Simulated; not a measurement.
**YSi under changes of volume**

One of the cells (21.708 Å³/atom); the others are scaled copies at fixed shape and fractional positions:

```xyz
4
Lattice="2.1433 -5.2838 0.0000 2.1433 5.2838 0.0000 0.0000 0.0000 3.8337" Properties=species:S:1:pos:R:3 pbc="T T T"
Y     2.1433   -3.7977    0.9584
Y     2.1433    3.7977    2.8752
Si    2.1433   -0.7981    0.9584
Si    2.1433    0.7981    2.8752
```

The cell is a database's computed one.

- Program: an electronic-structure code
- Functional: PBE
- Potentials or basis: NC
- Cutoff: 980 eV (not typed: the program's choice for these potentials)
- k mesh: 7 × 7 × 7
- Occupations: fermi-dirac, width 0.05 eV
- Spin: no spin polarisation

```csv
volume (Å³/atom),energy over the lowest point (meV/atom),pressure (GPa),largest force (eV/Å)
20.405,24.02,6.3,0.084
20.839,10.23,4.0,0.068
21.273,2.41,1.9,0.055
21.708,0.00,0.0,0.044
22.142,?,?,?
22.576,9.32,-3.3,0.082
23.010,20.15,-4.7,0.105
```

Problem. What does the run at 22.142 Å³/atom give?

Solution. Energy over the lowest point 2.46 meV/atom; pressure -1.7 GPa; largest force 0.057 eV/Å.

Worked out: A Birch-Murnaghan fit of order 3 (a polynomial in V^(-2/3)) to the other rows has its minimum at 21.70 Å³/atom with B0 = V·E''(V) = 90 GPa and B' = 4.1 at fixed shape and positions, which overstates the stiffness. It gives 2.46 meV/atom at 22.142 Å³/atom, against the run's 2.46, and -dE/dV = -1.7 GPa, against -1.7.

Energies are extrapolated to zero smearing.

Timing: 7 timed runs behind this (PBE single point; inputs of 4 atoms) took 18 to 30 s of wall time each (median 27 s), on 2 threads of Intel Xeon at 2.5 GHz (Skylake/Cascade Lake). Launch command: `dft run input.yaml --threads 2 --pin off --max-ram 5120MiB --backend cpu --events-out ev --progress --plain --runs-dir out`. The hosts were shared with other jobs. The program was a development build.
